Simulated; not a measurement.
Runs of the program on LaGe3Ir. Symmetry: I4mm, No. 107, tetragonal system. Conventional cell: a = 4.447 Å, b = 4.447 Å, c = 10.104 Å, α = 90.00°, β = 90.00°, γ = 90.00°. Ir (site symmetry 4mm) has 5 Ge at 2.41 to 2.46 Å as nearest neighbours. Around La (site symmetry 4mm) lie 12 Ge at 3.24 to 3.47 Å and 5 Ir at 3.43 to 3.54 Å. Around Ge (site symmetry 4mm) lie 1 Ir at 2.41 Å and 4 Ge at 2.74 Å. Ge (site symmetry 2mm) has 2 Ir at 2.46 Å and 2 Ge at 2.74 Å as nearest neighbours. The cell is a database's computed one.

```csv
level,cutoff (eV),gap on the mesh (eV),pressure (GPa),relaxed volume (Å³/atom)
r2SCAN,500,none,0.0,(b)
LDA,420,none,0.0,19.14
PBE,420,none,0.0,20.36
revPBE,420,none,0.0,20.67
PBEsol,420,none,0.0,19.56
RPBE,420,none,0.0,(a)
BLYP,420,none,0.0,21.70
```

Alike in all rows: task relaxation of cell and atoms; potentials or basis built-in PAW; no spin polarisation; cell relaxed; k mesh 8 × 8 × 8; smearing fermi-dirac 0.05 eV.

Q: Fill in the values left out.

A: (a) 20.79; (b) 19.99.

Caveats: the plane-wave basis is chosen anew once the cell has moved, so the energies of steps on either side of that aren't comparable; the PAW data sets come from PBE, with cores solved anew for the run's functional, which leaves a small shift of forces and pressure (some runs); the magnetic or orbital state may not be the lowest (some runs).

A k mesh can miss the band edges, and the runs leave out spin-orbit coupling on Ge, Ir, La.

A gap of «none» marks a metal or a gap under the smearing width.

Wall time of the runs with 5 atoms in the input: r2SCAN cell relaxation, 1.7 min; revPBE cell relaxation, 2 min; PBEsol cell relaxation, 2 min; LDA cell relaxation, 2 min; RPBE cell relaxation, 2.4 min; PBE cell relaxation, 2.4 min; BLYP cell relaxation, 3.1 min. They ran on one thread of Intel Xeon at 2.3 GHz. Each time covers all that its run computed. The hosts were shared, so the times are rough. The program was a development build.
